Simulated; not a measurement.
**119Sn Mössbauer parameters in InSn2Br5**

Cell: a Materials Project structure (computed, not necessarily an observed phase), atoms as given.

Space group I4/mcm (No. 140); a = 8.3977, c = 14.6189 Å.

```csv
site,Wyckoff,site symmetry,x,y,z
In,4a,422,0.0000,0.0000,0.2500
Sn,8h,m.2m,0.3217,0.1783,0.0000
Br7,16l,..m,0.8367,0.3367,0.3630
Br13,4c,4/m..,0.0000,0.0000,0.0000
```

One atom of each set is listed; the run and its k-mesh use a cell of 16 atoms with edges of 9.42, 9.42, 9.42 Å.

The numbers come from a DFT calculation (r2SCAN, plane waves and PAW, scalar-relativistic, 500 eV cutoff, Γ-centred 5×5×5 k-points, Fermi–Dirac smearing 0.02 eV).

Isomer shifts (against SnO₂) follow from the electron density at the nucleus, δ = α(ρ − ρ₀), with α = 0.093 mm s⁻¹ a₀³ and ρ₀ = 183072.84 a₀⁻³ from a line fitted to 8 measured compounds at this level of theory (rms miss 0.14 mm/s). ΔE_Q = ½eQV_zz(1 + η²/3)^½ with Q = -0.132 b for the 23.9 keV state.

(1) What would the 119Sn spectrum's parameters be?

Results:

(1) 

| site | atoms | first shell | ρ − ρ₀ (a₀⁻³) | δ (mm/s) | ΔE_Q (mm/s) | η |
| --- | --- | --- | --- | --- | --- | --- |
| Sn | 4 | 8 Br at 2.75–3.50 Å | 42.4 | 3.94 | -1.19 | 0.64 |

The shift of Sn is typical of Sn(II), and the large splitting points to a stereochemically active lone pair.

Without spin–orbit coupling (the program notes it for Sn) the gradients can shift by some per cent, and by up to a factor of two, as the program warns. With these PAW files V_zz is typically within 2 to 3 % of all-electron values, but misses above 10 % occur on Sn. Shifts outside the range of the fitted compounds (-0.5 to 3.2 mm/s for Sn) are extrapolations.

Hardware: 1 thread of Arm Neoverse V1 (aarch64; 8 cores open to the job, memory cap 2.5 GiB, no GPU), a shared host with a load of 0.5 a core. Wall time 3 min, CPU time 3 min, peak memory 2.1 GiB.
